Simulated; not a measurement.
## Al2CdS4: reading a single point

```yaml
crystal:
  lattice:
    - [0.00000, 5.55386, 0.00000]
    - [5.55386, 0.00000, 0.00000]
    - [2.77693, 2.77693, -5.15060]
  atoms:
    - { symbol: S, position: [0.37000, 0.38000, 0.74000] }
    - { symbol: S, position: [0.62000, 0.11000, 0.26000] }
    - { symbol: S, position: [0.89000, 0.88000, 0.74000] }
    - { symbol: S, position: [0.12000, 0.63000, 0.26000] }
    - { symbol: Cd, position: [0.50000, 0.50000, 0.00000] }
    - { symbol: Al, position: [0.75000, 0.25000, 0.50000] }
    - { symbol: Al, position: [0.00000, 0.00000, 0.00000] }
```

Level: PBE, no spin polarisation; 420 eV; 5×5×5 Γ-centred mesh; fermi-dirac occupations (width 0.1 eV); the program, fixed geometry.

What is the formation energy?

-0.90 eV an atom against the elements' usual phases (free molecules for gases, crystals otherwise, with no correction for O₂ or N₂), so it is bound against them; other compounds may still compete. Relaxing would lower it.

What does the stress say?

The pressure is 0.3 GPa (compression positive), so with the atoms held at these fractions the cell is close to zero pressure; the forces are large, so a full relaxation may end otherwise. The principal stresses -0.1, -0.1, 1.2 GPa differ, so its shape would change too.

What do density and ELF say about some of the short contacts?

S–Cd at 2.41 Å: least valence density 0.52 e/Å³ and ELF 0.32 there. S–Al at 2.34 Å is left out, since its least density falls inside a PAW sphere. Both are smooth PAW fields, read partly inside the augmentation spheres.

What is the band gap?

The gap is 2.65 eV, direct at the points sampled. A semilocal functional usually gives too small a gap.

Which orbitals make up the band edges?

Within 0.7 eV of the edges, the states project mainly on S p (91 %) below the gap and on Al s (24 %), S p (18 %) and S s (18 %) above it.

Which atom feels the largest force, and which way?

The largest is on S1 (and as large on other atoms): 1.85 eV/Å, components (-1.57, -0.61, 0.78). It makes 63° with the line to a nearest neighbour, Al7 at 2.34 Å.

Which element gives electrons and which takes them?

Bader charges in e: Al +2.20, Cd +0.85, S -1.31. In the mean Al gives up most and S takes most.

Origin: a database entry at a rescaled volume. Caveats: atoms or cell far from equilibrium.

Time and hardware: the run behind this (7 atoms in its input) took 90 s (wall time) on one thread (processor not recorded). The program was a development build.
